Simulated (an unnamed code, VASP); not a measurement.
**HgS: VASP and the unnamed code over several settings**

```xyz
2
Lattice="0.0000 2.8863 2.8863 2.8863 0.0000 2.8863 2.8863 2.8863 0.0000" Properties=species:S:1:pos:R:3 pbc="T T T"
Hg    0.0000    0.0000    0.0000
S     4.3295    4.3295    4.3295
```

Change from the starting cell: volume scaled by 0.96.

Single points on this cell with VASP 6.6.1 and the unnamed code. Each row is one pair of runs. Alike in all rows: spin: off; k mesh: 8 × 8 × 8; smearing: fermi-dirac, width 0.05 eV; VASP's potentials, cutoff: VASP PAW PBE potentials, release 64 (Hg, S), 520 eV.

| level | unnamed code's potentials, cutoff | gap on the k mesh at the Fermi level (eV), VASP | gap on the k mesh at the Fermi level (eV), the unnamed code | pressure (GPa), VASP | pressure (GPa), the unnamed code |
| --- | --- | --- | --- | --- | --- |
| PBE | unnamed-code PAW, 420 eV | none | none | 7.8 | 7.4 |
| PBE | unnamed-code PAW large core, 420 eV | none | none | 7.8 | 7.4 |
| PBE | unnamed-code NC with PseudoDojo standard (PBE files), 898 eV | none | none | 7.8 | 7.5 |

Pressure (GPa): the two programs differ by at most 0.41.

A gap of «none» marks a metal or a gap that the smearing closes.

Caveats: this set keeps more shells in the core, which shifts pressures and gaps (unnamed code).

Wall times: PBE single point in the unnamed code (3 runs), 1.2 to 2.7 s each on 1 to 2 threads. They ran on various Arm Neoverse and Intel Xeon processors. The times give a sense of scale, and aren't a controlled comparison. The hosts were shared with other jobs. The unnamed code was a development build.
